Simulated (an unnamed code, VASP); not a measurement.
**One calculation of CdO2, two programs**

```
Cd O
1.0
     3.52197    0.00000    0.00000
    -1.76099    3.05012    0.00000
     0.00000    0.00000    4.20266
Cd O
1 2
Direct
  0.00000 0.00000 0.00000
  0.33333 0.66667 0.24422
  0.66667 0.33333 0.75578
```

Change from the starting cell: volume scaled by 1.04.

Alike in both runs: task single point; functional PBE; k mesh 9 × 9 × 7; occupations fermi-dirac, width 0.05 eV; no spin polarisation.

```csv
,VASP,unnamed code
version,VASP 6.6.1,unnamed code
potentials or method,"VASP PAW PBE potentials, release 64 (Cd, O)",unnamed-code PAW
plane-wave cutoff (eV),520,420
valence electrons in the cell,24,32
```

VASP gave:

```
gap on the k mesh at the Fermi level (eV)       : none
pressure (GPa)                                  : -6.8
largest component of the traceless stress (GPa) : 0.47
rms of the force components (eV/Å)              : 0.084
```

Question: What did the unnamed code give for the same quantities?

Answer: gap on the k mesh at the Fermi level (eV): none; pressure (GPa): -7.9; largest component of the traceless stress (GPa): 1.03; rms of the force components (eV/Å): 0.129.

Atom by atom the forces differ by 0.045 eV/Å (rms over components). A gap of «none» marks a metal or a gap that the smearing closes. The functional is the same, so the differences come from potentials, cutoffs and numerics. The two sets of potentials don't hold the same shells in valence.

Caveats: the pressure holds a Pulay correction of +0.6 GPa for the finite cutoff (unnamed code).

Cost of the runs:

|  | VASP | unnamed code |
| --- | --- | --- |
| wall time | not given | 1.9 s |
| run on | 1 core | 2 threads |
| processor | AMD EPYC 9R45 (Zen 5) | Arm Neoverse V1 |
| launch command | `mpirun -np 1 vasp_std > vasp.out` | `dft run input.yaml --threads 2 --pin off --max-ram 5120MiB --backend cpu --events-out ev --progress --plain --runs-dir out` |

Each time is that of a single run on a host shared with other jobs, which can slow it. A time includes anything else that the run computed. The unnamed code was a development build. These times show the scale of the cost.
